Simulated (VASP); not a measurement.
# Elastic tensor from stress against strain: which plane-wave cutoff (eV) is enough?

VASP 6.6.1, elastic tensor from stress against strain. Wanted: bulk modulus within 1.5 %; shear modulus within 3 %; lowest eigenvalue of the elastic tensor within 5 %.

Each entry is the loosest tested value from which on all tighter ones lie within half of the tolerance of the tightest run of that material's series.

In 4 of the 7 materials the bulk modulus asks for a tighter value than the shear modulus, in 1 it is the other way round, and in 2 both need the same.

| Material | Functional | Bulk modulus: plane-wave cutoff (eV) | Shear modulus: plane-wave cutoff (eV) | Lowest eigenvalue of the elastic tensor: plane-wave cutoff (eV) |
|---|---|---|---|---|
| CdTe (F-43m) | PBEsol | 410 | 320 | 320 |
| ZnO (P6_3mc) | LDA | 460 | 460 | 460 |
| GaP (F-43m) | r2SCAN | 330 | 430 | 430 |
| ZnSe (F-43m) | PBEsol | 320 | ≤ 280 | 320 |
| InAs (F-43m) | PBEsol | > 360 | 280 | 280 |
| MgS (Fm-3m) | r2SCAN | 300 | ≤ 260 | ≤ 260 |
| GaAs (F-43m) | r2SCAN | 370 | 370 | 370 |

A ≤ means that even the loosest run tried was enough; a > means that the value before the tightest run was still off, so the need isn't settled.

Wall-clock times: PBEsol relaxation (3 runs, 2 atoms), 14 to 41 min each; r2SCAN relaxation (3 runs, 2 atoms), 40 min to 2.1 h each; LDA relaxation (4 atoms), 1.8 h. They ran on 4 MPI ranks of various AMD EPYC and Intel Xeon processors. Each time covers all that its run computed. The hosts were shared, so the times are rough.
